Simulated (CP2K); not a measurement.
Runs of CP2K 2026.2 on WN2. The structure is trigonal, space group R-3m (No. 166). Conventional cell: a = 2.890 Å, b = 2.890 Å, c = 16.400 Å, α = 90.00°, β = 90.00°, γ = 120.00°. W (site symmetry -3m) is surrounded by 6 W at 2.89 Å and 8 N at 2.90 to 3.06 Å. N (site symmetry 3m) has 3 N at 1.70 Å as nearest neighbours. 

| level | U | PLUS_U_METHOD | gap on the mesh (eV) | largest force (eV/Å) |
| --- | --- | --- | --- | --- |
| PBE | - | - | none | 0.43 |
| PBE+U | W d U = 4.0 eV | MULLIKEN | none | (a) |
| PBE+U | W d U = 6.0 eV | MULLIKEN | none | 0.76 |
| PBE+U | W d U = 2.0 eV | MULLIKEN | none | 0.50 |

Alike in all rows: task single point; potentials or basis GTH_POTENTIALS W GTH-PBE-q14, N GTH-PBE-q5; DZVP-MOLOPT-SR-GTH basis; no spin polarisation; cell as given; k mesh 8 × 8 × 8; smearing fermi-dirac 0.05 eV.

Question: Fill in the values left out.

Answer: (a) 0.63.

Caveats: the basis of atomic orbitals isn't converged, which shifts pressures, moduli and gaps; this program's U acts on Mulliken populations of all basis functions of the shell, so it isn't the U of plane-wave codes (some runs); energies scatter by some meV and the pressure isn't listed (some runs); U without spin polarisation on a metal has little footing (some runs).

A k mesh can miss the band edges, and the runs leave out spin-orbit coupling on W.

A gap of «none» marks a metal or a gap under the smearing width.

Wall-clock times with 3 atoms in the input: PBE single point, 76 s; PBE+U single point (3 runs), 1.8 to 2.1 min each. They ran on one thread of Arm Neoverse V2. Launch command: `OMP_NUM_THREADS=1 cp2k.psmp -i wn2_scf.inp -o wn2_scf.out`. The times give a sense of scale, and aren't a controlled comparison. The hosts were shared, so the times are rough.
